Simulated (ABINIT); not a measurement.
# TiTeSe (P3m1) in ABINIT: optical spectrum with LDA

Aim: the optical spectrum of TiTeSe with LDA.

Program: ABINIT 10.8.3 (patched build). These are calculated values, not measurements. Logs are shortened: lines on timing, memory, paths and dates and some standing lists are left out, and cuts for length are marked. The log counts tension as positive stress, the text compression.

## 1. Starting point

Symmetry: P3m1, No. 156, trigonal system. The conventional cell has a = 3.685 Å, b = 3.685 Å, c = 6.635 Å, α = 90.00°, β = 90.00°, γ = 120.00°. Te (site symmetry 3m) is surrounded by 3 Ti at 2.79 Å. Around Se (site symmetry 3m) lie 3 Ti at 2.54 Å. Around Ti (site symmetry 3m) lie 3 Se at 2.54 Å and 3 Te at 2.79 Å.

The cell comes from a database or a generator and needn't be the stable form of this composition.

## 2. Optical spectrum, LDA

run.abi

```
# Datasets
ndtset 3

# Pseudopotentials
pp_dirpath "./"
pseudos "Te.upf, Se.upf, Ti.upf"

# Structure
acell 3*1.0
rprim
     6.9638824871     0.0000000000     0.0000000000
    -3.4819412436     6.0308991428     0.0000000000
     0.0000000000     0.0000000000    12.5378615485
ntypat 3
znucl 52 34 22
natom 3
typat 1 2 3
xred
            2/3            1/3   0.2516679400
            1/3            2/3   0.7696176800
            0.0            0.0   0.9787153900

# Plane-wave basis
ecut 40.0

# k points
ngkpt 8 8 4
nshiftk 1
shiftk 0.0 0.0 0.5
istwfk *1

# Exchange and correlation
ixc 7

# Bands and occupations
occopt 3
tsmear 0.05 eV

# SCF cycle
nstep 80

# Output
iomode 3
prteig 0
prtebands 0

# Dataset 1: ground state
nband1 27
tolvrs1 1.0e-12
prtden1 1
prtwf1 0
kptopt1 1

# Dataset 2: empty bands at fixed density
iscf2 -3
getden2 1
nband2 34
nbdbuf2 4
tolwfr2 1.0e-12
nstep2 120
prtden2 0
kptopt2 1

# Dataset 3: wave functions and velocity matrix elements in the full zone
optdriver3 8
wfk_task3 "wfk_optics_fullbz"
getwfk3 2
nband3 30
kptopt3 1
prtevk3 1
inclvkb3 2
```

optic.abi

```
&FILES
 ddkfile_1 = 'runo_DS3_1_EVK.nc',
 ddkfile_2 = 'runo_DS3_2_EVK.nc',
 ddkfile_3 = 'runo_DS3_3_EVK.nc',
 wfkfile = 'runo_DS3_WFK.nc'
/
&PARAMETERS
 broadening = 0.003675,
 domega = 0.002,
 maxomega = 0.8,
 scissor = 0.000000,
 tolerance = 0.002
/
&COMPUTATIONS
 num_lin_comp = 2,
 lin_comp = 11,33,
 num_nonlin_comp = 0
/
```

Potentials or basis: PseudoDojo NC SR LDA v0.4.1 standard.

Command:

```
> abinit run.abi > log 2>&1
> optic optic.abi > optic.log 2>&1
```

run.abo:

```text
.Version 10.8.3 of ABINIT
 DATASET    1 : space group P3 m 1 (#156); Bravais hP (primitive hexag.)
================================================================================
 Values of the parameters that define the memory need for DATASET  1.
     intxc =       0    ionmov =       0      iscf =       7    lmnmax =       6
     lnmax =       6     mgfft =      72  mpssoang =       3    mqgrid =    3570
     natom =       3  nloc_mem =       1    nspden =       1   nspinor =       1
    nsppol =       1      nsym =       6    n1xccc =    2501    ntypat =       3
    occopt =       3   xclevel =       1
       mpw =        6388          nfft =      115200          nkpt =          30
================================================================================
================================================================================
[... 13 lines left out ...]
 DATASET    3 : space group P3 m 1 (#156); Bravais hP (primitive hexag.)
================================================================================
 Values of the parameters that define the memory need for DATASET  3.
     intxc =       0    ionmov =       0      iscf =       7    lmnmax =       6
     lnmax =       6     mgfft =      72  mpssoang =       3    mqgrid =    3570
     natom =       3  nloc_mem =       1    nspden =       1   nspinor =       1
    nsppol =       1      nsym =       6    n1xccc =    2501    ntypat =       3
    occopt =       3   xclevel =       1
       mpw =        6388          nfft =      115200          nkpt =          30
================================================================================
================================================================================

--------------------------------------------------------------------------------
------------- Echo of variables that govern the present computation ------------
--------------------------------------------------------------------------------
 -outvars: echo values of preprocessed input variables --------
            acell      1.0000000000E+00  1.0000000000E+00  1.0000000000E+00 Bohr
              amu      1.27600000E+02  7.89600000E+01  4.78800000E+01
             ecut      4.00000000E+01 Hartree
           getden1          0
           getden2          1
           getden3          0
           getwfk1          0
           getwfk2          0
           getwfk3          2
             iscf1          7
             iscf2         -3
             iscf3          7
              ixc           7
           jdtset        1    2    3
         kptrlatt        8    0    0      0    8    0      0    0    4
          kptrlen      5.01514462E+01
            natom           3
            nband1         27
            nband2         34
            nband3         30
           nbdbuf1          0
           nbdbuf2          4
           nbdbuf3          0
           ndtset           3
            ngfft          40      40      72
             nkpt          30
            nstep1         80
            nstep2        120
            nstep3         80
             nsym           6
           ntypat           3
           occopt           3
        optdriver1          0
        optdriver2          0
        optdriver3          8
           prtden1          1
           prtden2          0
           prtden3          1
        prtebands           0
           prteig           0
           prtevk1          0
           prtevk2          0
           prtevk3          1
            prtwf1          0
            prtwf2          1
            prtwf3          1
            rprim      6.9638824871E+00  0.0000000000E+00  0.0000000000E+00
                      -3.4819412436E+00  6.0308991428E+00  0.0000000000E+00
                       0.0000000000E+00  0.0000000000E+00  1.2537861549E+01
           shiftk      0.00000000E+00  0.00000000E+00  5.00000000E-01
          spgroup         156
           tolvrs1     1.00000000E-12
           tolvrs2     0.00000000E+00
           tolvrs3     0.00000000E+00
           tolwfr1     0.00000000E+00
           tolwfr2     1.00000000E-12
           tolwfr3     0.00000000E+00
           tsmear      1.83746611E-03 Hartree
            typat      1  2  3
         wfk_task1          0
         wfk_task2          0
         wfk_task3          7
           xangst      1.8425639545E+00  1.0638047952E+00  1.6697540160E+00
                      -1.7639514565E-11  2.1276095903E+00  5.1062213645E+00
                       0.0000000000E+00  0.0000000000E+00  6.4935325214E+00
            xcart      3.4819412435E+00  2.0102997143E+00  3.1553777879E+00
                      -3.3333851522E-11  4.0205994285E+00  9.6493599171E+00
                       0.0000000000E+00  0.0000000000E+00  1.2270998055E+01
             xred      6.6666666667E-01  3.3333333333E-01  2.5166794000E-01
                       3.3333333333E-01  6.6666666667E-01  7.6961768000E-01
                       0.0000000000E+00  0.0000000000E+00  9.7871539000E-01
            znucl       52.00000   34.00000   22.00000

================================================================================

 chkinp: Checking input parameters for consistency, jdtset=   1.

 chkinp: Checking input parameters for consistency, jdtset=   2.
[... 6 lines left out ...]
--- !DatasetInfo
[... 220 lines left out ...]
  8.19E-13  5.55E-13  4.40E-13  2.86E-13  3.72E-13  2.51E-13  6.99E-13  5.21E-13
  2.60E-13  7.09E-13  9.89E-13  2.80E-13  8.64E-13  4.58E-13  5.77E-13  3.97E-13
  2.52E-13  4.11E-13  4.97E-13  7.70E-13  3.61E-13  6.49E-13  4.27E-13  6.73E-13
  6.76E-13  7.62E-13  6.32E-13  7.58E-13  9.87E-13  8.10E-13  4.49E-10  1.55E-08
  3.22E-05  2.53E-06
 -1.9160E+00 -1.5707E+00 -1.5707E+00 -1.5703E+00 -1.5703E+00 -1.5702E+00
 -1.1553E+00 -1.1553E+00 -1.1536E+00 -1.1536E+00 -1.1529E+00 -1.0543E+00
 -1.0543E+00 -1.0534E+00 -3.1503E-01 -2.4597E-01  1.4056E-03  9.3932E-02
  9.3932E-02  1.5161E-01  1.9159E-01  1.9159E-01  2.1214E-01  2.1214E-01
  2.1233E-01  3.0292E-01  3.0292E-01  3.4998E-01  4.0616E-01  4.9121E-01
  4.9121E-01  5.0803E-01  5.7743E-01  5.8201E-01
 prteigrs : prtvol=0 or 1, do not print more k-points.

--- !ResultsGS
iteration_state: {dtset: 2, }
comment   : Summary of ground state results
lattice_vectors:
- [  6.9638825,   0.0000000,   0.0000000, ]
- [ -3.4819412,   6.0308991,   0.0000000, ]
- [  0.0000000,   0.0000000,  12.5378615, ]
lattice_lengths: [   6.96388,    6.96388,   12.53786, ]
lattice_angles: [ 90.000,  90.000, 120.000, ] # degrees, (23, 13, 12)
lattice_volume:   5.2657104E+02
convergence: {deltae:  0.000E+00, res2:  0.000E+00, residm:  9.986E-13, diffor:  0.000E+00, }
etotal    :  -2.85258898E+02
entropy   :   0.00000000E+00
fermie    :   1.79057763E-01
cartesian_stress_tensor: null
pressure_GPa: null
xred      :
- [  6.6667E-01,   3.3333E-01,   2.5167E-01, Te]
- [  3.3333E-01,   6.6667E-01,   7.6962E-01, Se]
- [  0.0000E+00,   0.0000E+00,   9.7872E-01, Ti]
cartesian_forces: null
force_length_stats: {min: null, max: null, mean: null, }
...

 Integrated electronic density in atomic spheres:
 ------------------------------------------------
 Atom  Sphere_radius  Integrated_density
    1        2.00000         11.96683266
    2        2.00000         13.26172606
    3        2.00000          9.45967827
================================================================================

 ----iterations are completed or convergence reached----

 Mean square residual over all n,k,spin=   55.515E-14; max=  99.864E-14
 reduced coordinates (array xred) for    3 atoms
       0.666666666667      0.333333333333      0.251667940000
       0.333333333333      0.666666666667      0.769617680000
       0.000000000000      0.000000000000      0.978715390000

 cartesian coordinates (angstrom) at end:
    1      1.84256395453108     1.06380479515303     1.66975401602199
    2     -0.00000000001764     2.12760959030607     5.10622136447547
    3      0.00000000000000     0.00000000000000     6.49353252144486
 length scales=  1.000000000000  1.000000000000  1.000000000000 bohr
              =  0.529177210544  0.529177210544  0.529177210544 angstroms
 Eigenvalues (hartree) for nkpt=  30  k points:
 kpt#   1, nband= 34, wtk=  0.00781, kpt=  0.0000  0.0000  0.1250 (reduced coord)
  -1.91596   -1.57066   -1.57066   -1.57026   -1.57026   -1.57022   -1.15534   -1.15534
  -1.15360   -1.15360   -1.15294   -1.05425   -1.05425   -1.05343   -0.31503   -0.24597
   0.00141    0.09393    0.09393    0.15161    0.19159    0.19159    0.21214    0.21214
   0.21233    0.30292    0.30292    0.34998    0.40616    0.49121    0.49121    0.50803
   0.57743    0.58201
      occupation numbers for kpt#   1
   2.00000    2.00000    2.00000    2.00000    2.00000    2.00000    2.00000    2.00000
   2.00000    2.00000    2.00000    2.00000    2.00000    2.00000    2.00000    2.00000
   2.00000    2.00000    2.00000    2.00000    0.00218    0.00218    0.00000    0.00000
   0.00000    0.00000    0.00000    0.00000    0.00000    0.00000    0.00000    0.00000
   0.00000    0.00000
 prteigrs : prtvol=0 or 1, do not print more k-points.

--- !EnergyTerms
iteration_state     : {dtset: 2, }
comment             : Components of total free energy in Hartree
kinetic             :  1.58435504280714E+02
hartree             :  8.53515249662033E+01
xc                  : -5.67379720072744E+01
Ewald energy        : -1.54017727915552E+02
psp_core            :  6.63260881323196E+00
local_psp           : -2.45515529755545E+02
non_local_psp       : -7.94069607938195E+01
internal            : -2.85258552412042E+02
'-kT*entropy'       : -3.45633030926385E-04
total_energy        : -2.85258898045073E+02
...

--- !EnergyTermsDC
iteration_state     : {dtset: 2, }
comment             : '"Double-counting" decomposition of free energy'
band_energy         : -3.74189577183871E+01
Ewald energy        : -1.54017727915552E+02
psp_core            :  6.63260881323196E+00
xc_dc               : -1.00454475908709E+02
internal            : -2.85258552729416E+02
'-kT*entropy'       : -3.45633030926385E-04
total_energy_dc     : -2.85258898362447E+02
...

================================================================================
== DATASET  3 ==================================================================

--- !DatasetInfo
iteration_state: {dtset: 3, }
dimensions: {natom: 3, nkpt: 30, mband: 30, nsppol: 1, nspinor: 1, nspden: 1, mpw: 6388, }
cutoff_energies: {ecut:  40.0, pawecutdg:  -1.0, }
electrons: {nelect:   4.40000000E+01, charge:   0.00000000E+00, occopt:   3.00000000E+00, tsmear:   1.83746611E-03, }
meta: {optdriver: 8, wfk_task: 7, }
...

 mkfilename : getwfk/=0, take file _WFK from output of DATASET   2.

 Exchange-correlation functional for the present dataset will be:
  LDA: Perdew-Wang 92 LSD fit to Ceperley-Alder data - ixc=7
  J.P.Perdew and Y.Wang, PRB 45, 13244 (1992)

--------------------------------------------------------------------------------

 Computation of velocity matrix elements (DDK)

 Parameters extracted from the Abinit header:
    ecut:     40.0
    nkpt:    256
    mband:   34
    nsppol:  1
    nspinor: 1
    useylm:  0
    inclvkb: 2
    bmin: 1, bmax: 34
    Computing diagonal and off-diagonal matrix elements
    Between band index bmin: 1, bmax: 34

== END DATASET(S) ==============================================================
================================================================================

 -outvars: echo values of variables after computation  --------
            acell      1.0000000000E+00  1.0000000000E+00  1.0000000000E+00 Bohr
           etotal1    -2.8525889836E+02
           etotal2    -2.8525889836E+02
           etotal3     0.0000000000E+00
            fcart1    -0.0000000000E+00 -0.0000000000E+00 -3.3793858286E-03
                      -0.0000000000E+00 -0.0000000000E+00  6.0853466296E-03
                      -0.0000000000E+00 -0.0000000000E+00 -2.7059608010E-03
            fcart3     0.0000000000E+00  0.0000000000E+00  0.0000000000E+00
                       0.0000000000E+00  0.0000000000E+00  0.0000000000E+00
                       0.0000000000E+00  0.0000000000E+00  0.0000000000E+00
            rprim      6.9638824871E+00  0.0000000000E+00  0.0000000000E+00
                      -3.4819412436E+00  6.0308991428E+00  0.0000000000E+00
                       0.0000000000E+00  0.0000000000E+00  1.2537861549E+01
           strten1     1.7650159822E-04  1.7650159821E-04  1.2330487917E-04
                       0.0000000000E+00  0.0000000000E+00  1.0589128812E-13
           strten3     0.0000000000E+00  0.0000000000E+00  0.0000000000E+00
                       0.0000000000E+00  0.0000000000E+00  0.0000000000E+00
           xangst      1.8425639545E+00  1.0638047952E+00  1.6697540160E+00
                      -1.7639514565E-11  2.1276095903E+00  5.1062213645E+00
                       0.0000000000E+00  0.0000000000E+00  6.4935325214E+00
             xred      6.6666666667E-01  3.3333333333E-01  2.5166794000E-01
                       3.3333333333E-01  6.6666666667E-01  7.6961768000E-01
                       0.0000000000E+00  0.0000000000E+00  9.7871539000E-01
 Calculation completed.
```

Run time: 12 min. Hardware: 1 thread of Intel Xeon Platinum 8488C (Sapphire Rapids), shared host; peak memory 0.95 GiB.

What came out:

```yaml
Free_energy: -7762.2901 eV
Pressure: -4.7 GPa
Largest_force: 0.313 eV/Å
```

Forces on the atoms (eV/Å):
```
Te   0.000  0.000 -0.174
Se   0.000  0.000  0.313
Ti   0.000  0.000 -0.139
```

Stress tensor (GPa, compression positive):
```
-5.19  0.00  0.00
 0.00 -5.19  0.00
 0.00  0.00 -3.63
```

Dielectric function (mean over the directions given):
```
energy (eV)  real part  imaginary part
       0.33      43.54            6.08
       0.98      -4.32           39.57
       1.63       5.12            9.33
       2.29       5.12            8.95
       2.94       4.08            8.94
       3.70       2.68           11.10
       4.35      -2.91            6.73
       5.01       0.55            6.20
       5.66      -0.28            4.04
       6.31       0.40            3.71
       7.08       1.62            5.69
       7.73      -1.15            4.56
       8.38      -0.29            5.12
       9.03      -1.33            3.51
       9.69      -1.23            3.85
      10.45      -1.48            2.40
      11.10      -1.69            1.87
      11.76      -1.42            1.60
      12.41      -1.38            1.16
      13.06      -1.19            0.98
      13.82      -1.06            0.61
      14.48      -0.84            0.32
      15.13      -0.58            0.13
      15.78      -0.33            0.11
      16.44      -0.18            0.04
      17.20      -0.01            0.02
      17.85       0.10            0.02
      18.50       0.20            0.02
      19.16       0.28            0.02
      19.92       0.35            0.01
```

Caveat: the intraband (Drude) term is left out; spectra need much finer meshes, so this one isn't converged; independent-particle spectra lack excitons. Spin-orbit coupling is left out, which matters for the levels of Te.
